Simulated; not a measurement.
The calculation used an electronic-structure code, DFT PBE, scalar-relativistic, plane waves, PAW.

Settings: cutoff 420 eV, Γ-centred mesh 12×12×12 on the computed 2-atom cell, Gaussian smearing of 0.10 eV; no spin polarisation.

Structure with the computed forces (eV/Å) in the last three columns:

```xyz
2
Lattice="3.2169 -0.0004 -0.0007 -0.0004 3.1863 0.0325 -0.0007 0.0325 3.1939" Properties=species:S:1:pos:R:3:forces:R:3 pbc="T T T" pressure_GPa=10.37
Ti    1.5819    1.6471    1.6506    0.2130   -0.2780   -0.2770
Au    0.0259   -0.0379   -0.0377   -0.2130    0.2790    0.2780
```

Stress tensor (GPa, compression positive):

```
10.50 -0.22 -0.21
-0.22 10.28 -0.88
-0.21 -0.88 10.32
```

Spin–orbit coupling is left out, which can shift energies with elements as heavy as these. Spin polarisation was left out, and a magnetic state may lie lower.

Cost: the PBE single point behind this (2 atoms in its input) took 36 s of wall time on one thread (processor not recorded). The program was a development build.
